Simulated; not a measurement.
# Does relaxation matter for the field gradients of KCSN?

Start: an entry of the Crystallography Open Database (COD), taken as it stands.

```cif
data_KCSN
_symmetry_space_group_name_H-M 'Pbcm'
_symmetry_Int_Tables_number 57
_cell_length_a 6.6600
_cell_length_b 6.6350
_cell_length_c 7.5800
_cell_angle_alpha 90.000
_cell_angle_beta 90.000
_cell_angle_gamma 90.000
loop_
_atom_site_label
_atom_site_type_symbol
_atom_site_symmetry_multiplicity
_atom_site_Wyckoff_symbol
_atom_site_fract_x
_atom_site_fract_y
_atom_site_fract_z
K K 4 c 0.2120 0.7500 0.0000
C C 4 d 0.2050 0.2800 0.7500
S S 4 d 0.3850 0.0950 0.7500
N N 4 d 0.0800 0.4000 0.7500
```

One atom of each set is listed.

The numbers come from a DFT calculation (PBE, plane waves and PAW (field gradients read without the response of the frozen cores, which leaves them typically 4 to 6 % off), scalar-relativistic, 420 eV cutoff, Γ-centred 4×4×4 k-points, Fermi–Dirac smearing 0.02 eV).

The largest force at the start is 5.4 eV/Å. Relaxing the ions at fixed cell moves them by 0.230 Å at most (atom 16, N) and 0.168 Å rms. End positions:

K (0.1985, 0.7500, 0.0000)
C (0.2318, 0.2881, 0.7500)
S (0.3998, 0.1084, 0.7500)
N (0.1092, 0.4184, 0.7500)

```csv
site,moved (Å),first shell before,first shell after,V_zz before (10²¹ V/m²),η before
K,0.090,"4 N at 2.89–3.12 Å, 4 S at 3.19–3.44 Å; also 4 C at 3.37–3.65 Å, 2 K at 3.79 Å","4 N at 2.96–3.01 Å, 4 S at 3.32–3.41 Å; also 2 K at 3.79 Å",1.36,0.95
C,0.187,"1 N at 1.15 Å, 1 S at 1.72 Å, angle 178°","1 N at 1.19 Å, 1 S at 1.64 Å, angle 180°",-3.07,0.00
S,0.133,1 C at 1.72 Å,1 C at 1.64 Å,26.6,0.00
N,0.230,1 C at 1.15 Å,1 C at 1.19 Å,-5.67,0.03
```

Problem. What are V_zz and η after the relaxation?

Solution. 

```csv
site,V_zz after,η after,change of V_zz
K,-0.38,0.04,–
C,-3.10,0.00,-0.03
S,21.3,0.02,-5.31
N,-4.23,0.04,+1.44
```

The largest change of V_zz along a kept axis is on S, from 26.6 to 21.3. In per cent, |V_zz| changes by +1 on C, -20 on S, -25 on N (all sites that start above 0.5, bar those whose gradient vanishes or changes sign or whose main axis turns by over 40°). On K the largest principal value lies along another axis in the second run, so the two V_zz can't be compared directly. Forces this large mark an entry whose positions are poorly determined or wrongly transcribed.

Before: The database positions are far from the calculated equilibrium, so these values describe the entry as written and may be far from the real compound's.
After: The database positions were far from equilibrium, so the relaxed structure may not be the compound's real one.

Time and hardware: of two timed runs behind this (inputs of 16 atoms), the shorter took 23 s of wall time and the longer 94 s, on one thread of AMD EPYC 9R14 (Zen 4). Launch command: `dft run input.yaml --threads 1 --pin off --max-ram 3072MiB --backend cpu --events-out ev --progress --plain --runs-dir out`. The hosts were shared with other jobs. The program was a development build.
